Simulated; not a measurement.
SrMoO$_{3}$: do energies and stresses tell the same story?

Method: DFT PBE, scalar-relativistic, plane waves, PAW.

Plane waves to 420 eV, a k mesh through Γ of 10×10×10 on the computed 5-atom cell and Gaussian smearing (0.10 eV); no spin polarisation.

Relaxed cell: Pm-3m, a = 3.997 Å, b = 3.997 Å, c = 3.997 Å, α = 90.00°, β = 90.00°, γ = 90.00°, 5 atoms in the primitive cell. Whether it is the stable form of this composition wasn't checked.

Energies at zero smearing and pressures from the stress tensor, at volumes with shape and atoms relaxed:
```csv
V (Å³/atom),E − E(first) (meV/atom),P (GPa)
11.236,0.00,31.19
11.619,-62.44,21.36
12.002,-103.25,13.05
12.385,-125.72,6.00
12.768,-132.70,0.02
13.151,-126.46,-5.05
13.534,-109.06,-9.34
14.045,-71.42,-14.06
```

Question: Check P = −dE/dV between neighbouring volumes, and get the bulk modulus from the pressures alone.

Answer: With 1 eV/Å³ = 160.2 GPa:
```tsv
middle V (Å³/atom)	−ΔE/ΔV (GPa)	mean P (GPa)
11.427	26.118	26.275
11.811	17.069	17.207
12.194	9.400	9.525
12.577	2.917	3.012
12.960	-2.607	-2.511
13.343	-7.281	-7.194
13.790	-11.806	-11.701
```

The two differ by 0.16 GPa at most. The mean of two end pressures misses the average over a step by about ΔV² P″/12, up to 0.13 GPa here; with that taken off 0.03 GPa remains. The stress is the derivative of the free energy, not of the energy at zero smearing, and with free energies 0.01 GPa remains. Around V = 12.768 Å³/atom, the two neighbours give B = −V ΔP/ΔV = 12.768 × 11.05 / 0.766 = 184.1 GPa, against B0 = 183.1 GPa from the Birch–Murnaghan fit of the energies.

Spin polarisation was left out, and a magnetic state may lie lower.

A ferromagnetic start lost its moments in a first run, so spin was left out; other magnetic orders weren't tried.

Symmetry holds off the tilts and polar distortions that many cubic perovskites undergo.

Wall-clock times with 5 atoms in the input, where recorded: PBE single point (8 runs), 4.3 to 48 s each; PBE cell relaxation, 19 s. They ran on one thread of Arm Neoverse V2. Launch command: `dft run input.yaml --threads 1 --pin off --max-ram 2560MiB --backend cpu --events-out ev --progress --plain --runs-dir out`. The times give a sense of scale, and aren't a controlled comparison. The hosts were shared, and the program was a development build.
